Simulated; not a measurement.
The system is NaMgF3.

```xyz
5
Lattice="3.9508 0.0000 0.0000 0.0000 3.9508 0.0000 0.0000 0.0000 3.9508" Properties=species:S:1:pos:R:3 pbc="T T T"
Mg    1.9754    1.9754    1.9754
Na    0.0000    0.0000    0.0000
F     0.0000    1.9754    1.9754
F     1.9754    0.0000    1.9754
F     1.9754    1.9754    0.0000
```

The cell comes from a database or a generator and needn't be the stable form of this composition.

Base run:

- Program: an electronic-structure code
- Functional: PBEsol
- Potentials or basis: built-in PAW
- Cutoff: 420 eV (not typed: the program's choice for these potentials)
- k mesh: 7 × 7 × 7
- Occupations: fermi-dirac, width 0.05 eV
- Spin: no spin polarisation

Its results: band gap on the k mesh 5.88 eV, indirect (least direct gap 6.29 eV); pressure -2.3 GPa.

Task: The run is repeated on the same cell with these changes: functional from PBEsol to r2SCAN; cutoff from 420 eV (not typed: the program's choice for these potentials) to 500 eV (not typed: the program's choice for these potentials). What comes out?

Result: Band gap on the k mesh 6.86 eV, indirect (least direct gap 7.26 eV); pressure -3.5 GPa.

r2SCAN gives the wider gap, since meta-GGAs in the generalised Kohn-Sham scheme recover part of the derivative discontinuity.

Caveats: the PAW data sets come from PBE, with cores solved anew for the run's functional, which leaves a small shift of forces and pressure.

A k mesh can miss the band edges.

Wall time of the runs with 5 atoms in the input: PBEsol band structure, 4 s; r2SCAN band structure, 8.9 s. They ran on 2 threads of AMD EPYC 7R43 (Zen 3). Launch command: `dft run input.yaml --threads 2 --pin off --max-ram 5632MiB --backend cpu --events-out ev --progress --plain --runs-dir out`. This isn't a like-for-like benchmark. The hosts were shared, so the times are rough. The program was a development build.
